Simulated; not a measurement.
ThSiO4: O-17 NMR of the central transition

Cell: a COD entry, ions relaxed with PBE at fixed cell.

```cif
data_ThSiO4
_symmetry_space_group_name_H-M 'I4_1/amd:1'
_symmetry_Int_Tables_number 141
_cell_length_a 7.1420
_cell_length_b 7.1420
_cell_length_c 6.3270
_cell_angle_alpha 90.000
_cell_angle_beta 90.000
_cell_angle_gamma 90.000
loop_
_atom_site_label
_atom_site_type_symbol
_atom_site_symmetry_multiplicity
_atom_site_Wyckoff_symbol
_atom_site_fract_x
_atom_site_fract_y
_atom_site_fract_z
Th Th 4 a 0.0000 0.0000 0.0000
Si Si 4 b 0.0000 0.0000 0.5000
O O 16 h 0.0000 0.1775 0.3342
```

One atom of each set is listed; the run and its k-mesh use a cell of 12 atoms with edges of 5.96, 5.96, 5.96 Å.

Level of theory: DFT, PBE, plane waves and PAW, scalar-relativistic, 420 eV cutoff, Γ-centred 5×5×5 k-points, Fermi–Dirac smearing 0.02 eV.

O-17 has I = 5/2 and Q = -25.58 mb (Pyykkö 2018); at 35.2 T its Larmor frequency is ν₀ = 203.3 MHz. Only the quadrupole interaction is simulated: positions count from each site's isotropic chemical shift, and J coupling is left out, as are shift anisotropy and dipolar coupling, which fast spinning averages.

(1) Simulate the second-order pattern (fast magic-angle spinning, Gaussian broadening 0.04 kHz) of site O (1 Si at 1.65 Å; also 2 Th at 2.36–2.47 Å).

## Answers

(1) The calculation gives C_Q = -3.16 MHz and η = 0.21, so ν_Q = 0.473 MHz and the centre of gravity lies at -1.47 ppm (-0.298 kHz).

offset (kHz), height and a bar:
```
  -0.7732          0 
  -0.7490          2 #
  -0.7249          6 ##
  -0.7007          8 ##
  -0.6766          8 ##
  -0.6525          8 ##
  -0.6283          8 ##
  -0.6042          9 ###
  -0.5800          9 ###
  -0.5559          9 ###
  -0.5317         13 ####
  -0.5076         28 ########
  -0.4834         49 ###############
  -0.4593         67 ####################
  -0.4352         87 ##########################
  -0.4110         83 #########################
  -0.3869         68 ####################
  -0.3627         61 ##################
  -0.3386         58 #################
  -0.3144         57 #################
  -0.2903         57 #################
  -0.2661         58 ##################
  -0.2420         61 ##################
  -0.2179         66 ####################
  -0.1937         76 #######################
  -0.1696         94 ############################
  -0.1454        100 ##############################
  -0.1213         83 #########################
  -0.0971         66 ####################
  -0.0730         41 ############
  -0.0488         11 ###
  -0.0247          1
```

At O V_zz points along its bond to Si (within 5°).

The database entry as given showed forces above 3 eV/Å or a pressure above 30 GPa, though relaxing it moves no atom far.

Time and hardware: a run of the calculation behind this (12 atoms in its input) took 70 s on one thread of AMD EPYC 7R43 (Zen 3). Launch command: `dft run input.yaml --threads 1 --pin off --max-ram 3072MiB --backend cpu --events-out ev --progress --plain --runs-dir out`. The host was shared, so the time is rough. The program was a development build.
